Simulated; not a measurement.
## Ge3N4: what a change does to the field gradients

Base: a COD entry, whose atoms a relaxation with PBE at fixed cell left in place.

```
CELL_PARAMETERS angstrom
0.00000 4.15455 4.15455
4.15455 0.00000 4.15455
4.15455 4.15455 0.00000
ATOMIC_POSITIONS crystal
Ge 0.12500 0.12500 0.12500
Ge 0.62500 0.12500 0.12500
Ge 0.12500 0.12500 0.62500
Ge 0.12500 0.62500 0.12500
Ge 0.50000 0.50000 0.50000
Ge 0.75000 0.75000 0.75000
N 0.88320 0.88320 0.88320
N 0.89960 0.36680 0.36680
N 0.88320 0.88320 0.35040
N 0.36680 0.89960 0.36680
N 0.35040 0.88320 0.88320
N 0.36680 0.36680 0.36680
N 0.88320 0.35040 0.88320
N 0.36680 0.36680 0.89960
```

Atoms are numbered from 1 in the order listed; like atoms form one site, named after its first atom.

Method: Kohn–Sham DFT, PBE, plane waves and PAW (field gradients read without the response of the frozen cores, which leaves them typically 4 to 6 % off), scalar-relativistic, 420 eV cutoff, Γ-centred 6×6×6 k-points, Fermi–Dirac smearing 0.02 eV.

Task: Variant: atom 3 (Ge) moved by 0.15 Å along (0.041, -0.009, -0.144) Å. What happens to the gradients (10²¹ V/m²)?

Result: 

```json
{"site": "Ge1", "atoms": "1", "V_zz base": "-0.85", "η base": "0.00", "V_zz variant": "-0.85", "η variant": "0.07"}
{"site": "Ge2", "atoms": "2", "V_zz base": "-0.85", "η base": "0.00", "V_zz variant": "-0.84", "η variant": "0.10"}
{"site": "Ge3", "atoms": "3", "V_zz base": "-0.85", "η base": "0.00", "V_zz variant": "-2.06", "η variant": "0.44"}
{"site": "Ge4", "atoms": "4", "V_zz base": "-0.85", "η base": "0.00", "V_zz variant": "-0.86", "η variant": "0.11"}
{"site": "Ge5", "atoms": "5", "V_zz base": "0.00", "η base": "–", "V_zz variant": "-0.74", "η variant": "0.57"}
{"site": "Ge6", "atoms": "6", "V_zz base": "0.00", "η base": "–", "V_zz variant": "0.84", "η variant": "0.56"}
{"site": "N7", "atoms": "7", "V_zz base": "4.37", "η base": "0.00", "V_zz variant": "4.29", "η variant": "0.13"}
{"site": "N8", "atoms": "8", "V_zz base": "4.37", "η base": "0.00", "V_zz variant": "3.88", "η variant": "0.20"}
{"site": "N9", "atoms": "9", "V_zz base": "4.37", "η base": "0.00", "V_zz variant": "4.64", "η variant": "0.06"}
{"site": "N10", "atoms": "10", "V_zz base": "4.37", "η base": "0.00", "V_zz variant": "4.10", "η variant": "0.18"}
{"site": "N11", "atoms": "11", "V_zz base": "4.37", "η base": "0.00", "V_zz variant": "4.87", "η variant": "0.16"}
{"site": "N12", "atoms": "12", "V_zz base": "4.37", "η base": "0.00", "V_zz variant": "4.56", "η variant": "0.24"}
{"site": "N13", "atoms": "13", "V_zz base": "4.37", "η base": "0.00", "V_zz variant": "4.69", "η variant": "0.16"}
{"site": "N14", "atoms": "14", "V_zz base": "4.37", "η base": "0.00", "V_zz variant": "4.08", "η variant": "0.08"}
```

The largest change of V_zz along a kept axis is on Ge6, from 0.00 to 0.84. The whole tensor moves most on Ge3, by 2.05 along its most changed direction. In per cent, |V_zz| changes by -1 to +1 on Ge, -11 to +12 on N (all sites that start above 0.5, bar those whose gradient vanishes or changes sign or whose main axis turns by over 40°). Where |V_zz| stays above 0.1 and the axes keep their order, η moves most on N12, from 0.00 to 0.24. On Ge3 the largest principal value lies along another axis in the second run, so the two V_zz can't be compared directly. The number of symmetry-distinct sites goes from 3 to 14.

For the variant: The atoms aren't relaxed after the move (largest force 3.6 eV/Å).

Run times: of two timed runs behind this (inputs of 14 atoms), the shorter took 11 s of wall time and the longer 77 s, on one thread of AMD EPYC 9R14 (Zen 4) or Intel Xeon 6975P-C (Granite Rapids). Launch command: `dft run input.yaml --threads 1 --pin off --max-ram 3072MiB --backend cpu --events-out ev --progress --plain --runs-dir out`. The hosts were shared, so the times are rough. The program was a development build.
